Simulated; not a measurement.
**SiGe (P6_3mc), random displacements**

These are results of an electronic-structure code, DFT r2SCAN, scalar-relativistic, plane waves, PAW, not measurements. The runs took a 500 eV cutoff, a Γ-centred 12×12×4 mesh and Gaussian smearing (0.05 eV). No spin polarisation. Energies are free energies at this smearing, counted from the undisturbed cell; pressure is positive in compression.

Zero of the scan (as given, not relaxed at this level, and it needn't be the usual structure):

```xyz
4
Lattice="3.9045 0.0000 0.0000 -1.9522 3.3814 0.0000 0.0000 0.0000 6.4508" Properties=species:S:1:pos:R:3 pbc="T T T"
Si    1.9522    1.1271    5.6419
Si    0.0000    2.2542    2.4165
Ge    1.9522    1.1271    3.2279
Ge    0.0000    2.2542    0.0025
```

The atoms are displaced (Å, in the unstrained cell):

```
atom ux uy uz
 Si1   0.245   0.165   0.339
 Si2  -0.242  -0.134   0.067
 Ge3   0.009   0.008  -0.048
 Ge4  -0.012  -0.038  -0.359
```

Strain (Voigt, engineering shear): (-0.0111, -0.0027, 0.0008, 0.0040, 0.0018, 0.0207).

Question: What are the energy change, the stress and the forces?

Answer: ΔE = 871.6 meV/atom; stress (xx, yy, zz, yz, xz, xy; compression positive) (30.61, 6.25, -4.29, -2.70, -4.21, 17.04) GPa.
| atom | Fx (eV/Å) | Fy | Fz |
| --- | --- | --- | --- |
| Si1 | -7.94 | -5.19 | -2.19 |
| Si2 | 4.47 | 2.69 | -2.09 |
| Ge3 | -4.29 | -2.59 | 1.96 |
| Ge4 | 7.76 | 5.08 | 2.31 |

Cost: 1 run of about 3.5 core-minutes, on Intel Xeon Processor @ 2.50GHz (Skylake/Cascade Lake) (shared hosts).